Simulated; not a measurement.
The elements of this relaxed crystal are hidden behind letters.

```
lattice vectors (Å)
   0.0000    5.2752    5.2752
   5.2752    0.0000    5.2752
   5.2752    5.2752    0.0000
fractional positions
X 0.6250 0.1250 0.1250
X 0.1250 0.6250 0.1250
X 0.1250 0.1250 0.6250
X 0.1250 0.1250 0.1250
Z 0.3649 0.8784 0.8784
Z 0.8784 0.3649 0.8784
Z 0.8784 0.8784 0.3649
Z 0.8784 0.8784 0.8784
Z 0.8851 0.3716 0.3716
Z 0.3716 0.8851 0.3716
Z 0.3716 0.3716 0.8851
Z 0.3716 0.3716 0.3716
```

These are results of DFT PBE, scalar-relativistic, plane waves, PAW, not measurements. Plane waves to 420 eV, a 6×6×6 mesh through Γ for the 12-atom cell and 0.02 eV Gaussian smearing; no spin polarisation.

* Space group: Fd-3m (No. 227)
* Conventional cell: a = 10.550 Å
* Volume per atom: 24.47 Å³
* Density: 4.14 g/cm³
* Energy over the elements: −0.375 eV/atom
* Gap on the 6×6×6 mesh of the 12-atom cell: 1.20 eV

Energies are uncorrected and count from the elements' standard states at the same level.

Q: X is a p-block element of period 5 and Z is a p-block element of period 3. Which elements are they?

A: X = Sn, Z = S, so the formula is SnS2. Density times volume gives a mean mass of 4.14 × 24.47/1.6605 = 61.0 u per atom, and this set has 60.9 u. Sn has 6 S at 2.60 Å; S has 3 Sn at 2.60 Å. Other sets within the hints have nearly the same mass, so mass alone doesn't settle it; this one was computed.

Kohn–Sham gaps at this level usually fall short of measured ones. A structure relaxed within its symmetry needn't be a true minimum.

Wall time of the runs with 12 atoms in the input, where recorded: PBE single point, 12 s; PBE cell relaxation, 2.4 min. They ran on one thread of Intel Xeon at 2.7 GHz. Launch command: `dft run input.yaml --threads 1 --pin off --max-ram 2560MiB --backend cpu --events-out ev --progress --plain --runs-dir out`. The times give a sense of scale, and aren't a controlled comparison. The hosts were shared with other jobs. The program was a development build.
